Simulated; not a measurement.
## TlNi2S2

Level of theory: DFT, PBE, scalar-relativistic, collinear spin; plane waves to 420 eV with PAW datasets, 10×10×10 k-mesh, Gaussian smearing of 0.05 eV; PAW files: the program's generated set soft_2.

```
Tl Ni S
1.0
    -1.90572    1.90572    6.45674
     1.90572   -1.90572    6.45674
     1.90572    1.90572   -6.45674
Tl Ni S
1 2 2
Direct
  0.00000 0.00000 0.00000
  0.75000 0.25000 0.50000
  0.25000 0.75000 0.50000
  0.34220 0.34220 0.00000
  0.65780 0.65780 0.00000
```

The chain of runs began from a cell as deposited in COD, expanded in volume.

The geometry is fixed. Moments are started on Ni in several ways. Signs follow the order of those atoms. q is the propagation vector of an order in a doubled cell, in units of this cell's reciprocal vectors; doubled cells take an equivalent mesh or are counted from a ferromagnetic run in the same cell, unless said otherwise. Energies count from the first row, the state in which the cell was relaxed.

The starts:
- ferromagnetic
- no spin polarisation
- antiferromagnetic in the cell, signs +-
- antiparallel, q = (0, 0, 1/2), signs ++--
- antiparallel, q = (0, 1/2, 0), signs ++--
- antiparallel, q = (1/2, 1/2, 1/2), signs ++--
- small parallel moments

Question: Which start ends lowest, and how far above it lies the solution without spin polarisation?

Answer: No start ends more than 0.5 meV/atom under the solution without spin polarisation, so no stable magnetic order is resolved.

| start | largest typed moment (μB) | ΔE (meV/atom) | gap on the mesh (eV) | P (GPa) | final spin moments (μB) |
| --- | --- | --- | --- | --- | --- |
| ferromagnetic | 2.00 | 0.0 | metal | 0.0 | none |
| no spin polarisation | 0.00 | 0.0 | metal | 0.0 | none |
| antiferromagnetic in the cell, signs +- | 2.00 | 0.0 | metal | 0.0 | none |
| antiparallel, q = (0, 0, 1/2), signs ++-- | 2.00 | 0.0 | metal | 0.0 | none |
| antiparallel, q = (0, 1/2, 0), signs ++-- | 2.00 | 0.0 | metal | 0.0 | none |
| antiparallel, q = (1/2, 1/2, 1/2), signs ++-- | 2.00 | 0.0 | metal | 0.0 | none |
| small parallel moments | 0.50 | 0.0 | metal | 0.0 | none |

The moments vanished in all starts.

Only orders that fit these small cells were tried.

Scalar-relativistic only: spin–orbit splittings of the heavy atoms' levels are missing.

Run times: 8 of the runs behind this (inputs of 5 to 10 atoms) needed 3.9 s to 3.1 min of wall time each (median 97 s), on 4 threads of Arm Neoverse V2. Of these: PBE single point (6 runs, 5 to 10 atoms), 3.9 s to 3.1 min each; PBE cell relaxation (5 atoms), 2.4 min. Launch command: `dft run input.yaml --threads 4 --pin off --max-ram 7168MiB --backend cpu --events-out ev --progress --plain --runs-dir out`. The times give a sense of scale, and aren't a controlled comparison. The hosts were shared, so the times are rough. The program was a development build.
